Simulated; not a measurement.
**Relaxation of EuIrGe3, step by step**

Level of theory: DFT, r²SCAN, scalar-relativistic, collinear spin; plane waves to 500 eV with PAW datasets, Γ-centred 10×10×10 mesh, 0.05 eV Gaussian smearing. The datasets are the program's generated set soft_2.

The chain of runs began from a structure of the Materials Project database, expanded in volume; all values here are this work's own. Such entries can be computed or ordered models and not known phases.

```yaml
crystal:
  lattice:
    - [-2.2196687335, 2.2196687335, 5.0323441397]
    - [2.2196687335, -2.2196687335, 5.0323441397]
    - [2.2196687335, 2.2196687335, -5.0323441397]
  atoms:
    - { symbol: Eu, position: [0.0024019573, 0.0024019573, 0.0], spin: 7.43 }
    - { symbol: Ge, position: [0.2440926509, 0.7440926509, 0.5] }
    - { symbol: Ge, position: [0.7440926509, 0.2440926509, 0.5] }
    - { symbol: Ge, position: [0.5844602648, 0.5844602648, 0.0] }
    - { symbol: Ir, position: [0.347552476, 0.347552476, 0.0] }
basis:
  ecutwfc: 500
  ecutrho_ratio: 4
kpoints:
  mp_grid: { grid: [10, 10, 10] }
hamiltonian:
  xc: r2scan
scf:
  occupations: { method: gaussian, width: 0.05 }
output:
  forces: true
  stress: true
  eigenvalues: true
  populations: true
magnetization:
  spin_polarized: true
relax:
  f_tol: 0.01
  max_steps: 40
  cell: { stress_tol: 0.1, fix: [volume] }
```

Launched as:
```sh
dft run input.yaml --threads 4 --pin off --max-ram 7168MiB --backend cpu --events-out ev --progress --plain --runs-dir out
```

Positions (Å) and forces (eV/Å) at the first step:

```xyz
5
Lattice="-2.220 2.220 5.032 2.220 -2.220 5.032 2.220 2.220 -5.032" Properties=species:S:1:pos:R:3:forces:R:3 pbc="T T T"
Eu    0.000    0.000    0.024    0.000    0.000   -0.002
Ge    2.220    0.000    2.457    0.000    0.000   -0.049
Ge    0.000    2.220    2.457    0.000    0.000   -0.049
Ge    0.000    0.000    5.882    0.000    0.000    0.069
Ir    0.000    0.000    3.498    0.000    0.000    0.031
```

Task: Where does the relaxation end?

Result: After 4 further evaluations the energy is 0.1 meV/atom lower and the largest force component 0.002 eV/Å; space group I4mm. The volume was held, and the pressure there is -0.8 GPa, so this isn't the equilibrium cell, whose volume is 19.7 against 19.8 Å³/atom here.
```xyz
5
Lattice="-2.219 2.219 5.036 2.219 -2.219 5.036 2.219 2.219 -5.036" Properties=species:S:1:pos:R:3 pbc="T T T"
Eu    0.000    0.000    0.021
Ge    2.219    0.000    2.455
Ge    0.000    2.219    2.455
Ge    0.000    0.000    5.893
Ir    0.000    0.000    3.504
```

The course:

| step | E − E(end) (meV/atom) | largest force component (eV/Å) | P (GPa) | a (Å) | b (Å) | c (Å) | accepted |
| --- | --- | --- | --- | --- | --- | --- | --- |
| 1 | 0.10 | 0.069 | -0.63 | 5.931 | 5.931 | 5.931 | yes |
| 2 | 0.00 | 0.010 | -0.76 | 5.934 | 5.934 | 5.934 | yes |
| 3 | 0.00 | 0.010 | -0.76 | 5.934 | 5.934 | 5.934 | yes |
| 4 | 0.00 | 0.002 | -0.75 | 5.934 | 5.934 | 5.934 | yes |
| 5 | 0.00 | 0.002 | -0.75 | 5.934 | 5.934 | 5.934 | yes |

Late in the path the plane-wave basis is renewed for the changed cell, which shifts energy and pressure at the same geometry (Pulay error), so rows before the renewal hold an offset.

Step 3 in full:

```xyz
5
Lattice="-2.219 2.219 5.036 2.219 -2.219 5.036 2.219 2.219 -5.036" Properties=species:S:1:pos:R:3:forces:R:3 pbc="T T T"
Eu    0.000    0.000    0.023    0.000    0.000   -0.007
Ge    2.219    0.000    2.454    0.000    0.000    0.008
Ge    0.000    2.219    2.454    0.000    0.000    0.008
Ge    0.000    0.000    5.893    0.000    0.000    0.001
Ir    0.000    0.000    3.505    0.000    0.000   -0.010
```

Cost: 7.1 min on 4 threads of Arm Neoverse V1, on a shared host, peak memory 1.5 GiB.

Without a U the 4f levels of Eu lie too near the Fermi level, so their share of the states there, and what hangs on it, is overstated. Spin–orbit coupling, which matters for such heavy elements, is left out. Site moments are of spin, integrated over atomic spheres. Only parallel moments were tried, so the real magnetic order may be another.
